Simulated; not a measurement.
# Si: band structure with RPBE

Si:

```
Si
1.0
     2.66225   -0.03624   -0.00683
    -1.36251    2.23176    0.04190
    -0.00643    0.04182    2.48776
Si
1
Direct
  0.00000 0.00000 0.00000
```

This isn't the form of Si at room conditions, which is diamond.

The cell isn't the ideal one: cell sheared at random, sigma 0.03, atoms nudged by 0.01 Å.

* Program: an electronic-structure code
* Task: band structure
* Functional: RPBE
* Potentials or basis: built-in PAW
* Cutoff: 420 eV (not typed: the program's choice for these potentials)
* k mesh: 12 × 12 × 11
* Occupations: fermi-dirac, width 0.05 eV
* Spin: no spin polarisation
* Path: [["X", "G", "Y"], ["L", "G", "Z"], ["N", "G", "M"], ["R", "G"]]
* Points for each segment of the path: 14

```yaml
Pressure: 4.9 GPa
Band_gap_on_the_k_mesh: none (metal or under the smearing width)
```

Stress tensor (GPa, compression positive):
```
 5.34  2.74 -0.01
 2.74  6.08 -2.51
-0.01 -2.51  3.43
```

Levels at the corners of the path, in eV from the Fermi level:
| point | band 1 | band 2 | band 3 | band 4 |
| --- | --- | --- | --- | --- |
| X | -7.47 | -6.82 | 5.33 | 6.59 |
| Γ | -14.16 | 7.35 | 7.64 | 10.09 |
| Y | -9.40 | -7.26 | 13.60 | 14.16 |
| L | -3.10 | -1.98 | -1.87 | 1.45 |
| Γ | -14.16 | 7.35 | 7.64 | 10.09 |
| Z | -7.96 | -6.97 | 6.33 | 7.18 |
| N | -7.10 | -6.69 | 4.53 | 6.08 |
| Γ | -14.16 | 7.35 | 7.64 | 10.09 |
| M | -3.25 | -2.45 | -2.31 | 1.30 |
| R | -3.07 | -1.61 | -1.50 | 1.65 |
| Γ | -14.16 | 7.35 | 7.64 | 10.09 |

Wall time 6.2 s on 2 threads of Intel(R) Xeon(R) Processor @ 2.70GHz, with other jobs on the host, peak memory 0.4 GiB.

Caveat: the PAW data sets come from PBE, with cores solved anew for the run's functional, which leaves a small shift of forces and pressure.
